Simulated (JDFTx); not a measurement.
TiPt:

```
Pt Ti
1.0
     3.19200    0.00000    0.00000
     0.00000    3.19200    0.00000
     0.00000    0.00000    3.19200
Pt Ti
1 1
Direct
  0.00000 0.00000 0.00000
  0.50000 0.50000 0.50000
```

* Program: JDFTx 1.7.0 (patched build)
* Task: single point
* Functional: PBE
* Potentials or basis: PseudoDojo-SR-PBE-0.5-standard
* Cutoff: 1143 eV
* Density cutoff: 9143 eV
* k mesh: 8 × 8 × 8
* Occupations: fermi-dirac, width 0.05 eV
* Spin: no spin polarisation

On this cell: pressure -2.0 GPa; largest force zero by symmetry; band gap on the k mesh none (metal or under the smearing width).

The same run follows on a disturbed copy (atoms moved at random, drawn with an rms of 0.05 Å):

```xyz
2
Lattice="3.1920 0.0000 0.0000 0.0000 3.1920 0.0000 0.0000 0.0000 3.1920" Properties=species:S:1:pos:R:3 pbc="T T T"
Pt   -0.0107    0.0421   -0.0103
Ti    1.5562    1.6308    1.5522
```

Question: What changes?

Answer: The energy (extrapolated to zero smearing) moves by +1.3 meV/atom; pressure -1.9 GPa; largest force 0.109 eV/Å; band gap on the k mesh none (metal or under the smearing width).

Forces in eV/Å, atoms in the order of the input:
```
Pt  -0.070 -0.018 -0.081
Ti   0.071  0.018  0.081
```

Of two timed runs behind this (PBE single point; inputs of 2 atoms), the shorter took 2.5 min of wall time and the longer 17 min, on one thread of Arm Neoverse V1. Launch command: `jdftx -c 1 -i TiPt.in -o TiPt.out`. The hosts were shared with other jobs, which can slow a run.
